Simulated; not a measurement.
Bicrystals of relaxed bulk W (Im-3m, 15.69 Å³/atom, gap on the mesh 0.00 eV): one grain is mirrored in the boundary plane and shifted (fractions of the plane's cell), where said the two species change places in it, close atoms are joined, tilt boundaries are opened by 0.15 Å, then atoms and the cell's height are relaxed. Energies are the mean of the cell's two boundaries over the bulk on a matched mesh; other shifts may lie lower.

Computed with DFT PBEsol, scalar-relativistic, plane waves, PAW.

Cutoff 420 eV, Gaussian smearing of 0.10 eV, energies at zero smearing, symmetry of each start kept, no spin polarisation.

```json
{"start": "Σ5 (310), mirror on a plane, shift [0, 0]", "atoms": "20", "k mesh": "12×12×2", "boundary energy (mJ/m²)": "2396", "excess width (Å)": "0.32", "gap on the mesh (eV)": "0"}
{"start": "Σ5 (310), mirror on a plane, shift [0.5, 0]", "atoms": "20", "k mesh": "12×12×2", "boundary energy (mJ/m²)": "2396", "excess width (Å)": "0.32", "gap on the mesh (eV)": "0"}
```

Spin-orbit coupling is left out, which matters for the bands of heavy elements.

Small energy differences in metals hang on the k mesh (about 10 mJ/m² or 1 to 2 meV/atom on the mesh of the relaxation).

Cost: 2 runs of about 110 core-minutes in all, on Intel Xeon 6975P-C (Granite Rapids) (shared hosts).